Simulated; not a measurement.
All numbers below come from an electronic-structure code, DFT PBE, scalar-relativistic, plane waves, PAW. All cells share a 420 eV cutoff and Γ-centred k meshes spaced at most about 0.3 Å⁻¹ (about 0.25 or finer for metals, 2π included). No spin polarisation.

Each guess is relaxed in cell and atoms at zero pressure, on a coarse mesh first where it starts far from rest and then on a converged one. The steps can't lower the symmetry of the start, but it can rise. Energies are static (0 K, no zero-point motion).

This guess for LaHg isn't its lowest structure:

```cif
data_structure
_symmetry_space_group_name_H-M 'R-3m:H'
_symmetry_Int_Tables_number 166
_cell_length_a 4.1186
_cell_length_b 4.1186
_cell_length_c 11.2961
_cell_angle_alpha 90.000
_cell_angle_beta 90.000
_cell_angle_gamma 120.000
_cell_volume 165.95
loop_
_atom_site_label
_atom_site_type_symbol
_atom_site_symmetry_multiplicity
_atom_site_Wyckoff_symbol
_atom_site_fract_x
_atom_site_fract_y
_atom_site_fract_z
_atom_site_occupancy
La1 La 3 a 0.00000 0.00000 0.00000 1
Hg1 Hg 3 b 0.66667 0.33333 0.83333 1
```

Q: What does it relax into?

A: R-3m at 27.7 Å³/atom → R-3m (CuPt (L1_1) type) at 32.7 Å³/atom. Conventional cell: a = 3.960 Å, c = 14.432 Å. La has 6 Hg at 3.32 Å and 6 La at 3.96 Å; around Hg lie 6 La at 3.32 Å and 6 Hg at 3.96 Å.

```cif
data_structure
_symmetry_space_group_name_H-M 'R-3m:H'
_symmetry_Int_Tables_number 166
_cell_length_a 3.9597
_cell_length_b 3.9597
_cell_length_c 14.4317
_cell_angle_alpha 90.000
_cell_angle_beta 90.000
_cell_angle_gamma 120.000
_cell_volume 195.97
loop_
_atom_site_label
_atom_site_type_symbol
_atom_site_symmetry_multiplicity
_atom_site_Wyckoff_symbol
_atom_site_fract_x
_atom_site_fract_y
_atom_site_fract_z
_atom_site_occupancy
La1 La 3 a 0.00000 0.00000 0.00000 1
Hg1 Hg 3 b 0.33333 0.66667 0.16667 1
```

Q: How far does this end lie above the lowest form of LaHg relaxed in the same way, and what is that form?

A: It lies 168 meV/atom above the lowest of the 4 forms computed, a structure that the Crystallography Open Database (COD) lists, of the caesium chloride type. Space group Pm-3m (No. 221), cubic, a = 3.915 Å. Around La lie 8 Hg at 3.39 Å and 6 La at 3.91 Å; Hg has 8 La at 3.39 Å and 6 Hg at 3.91 Å. That form has 30.0 Å³/atom and no gap on its mesh, nor has the guess's end. Counting all near atoms (those within 1.25 times the shortest distance at each site; a plus sign parts nearer from farther groups), the guess's end has La 6+6, Hg 6+6 and the lowest form has La 8+6, Hg 8+6.

Spin–orbit coupling, which can matter for Hg, is left out. Some structure types and database cells were kept out of the candidates from the start, so a known form may be missing.
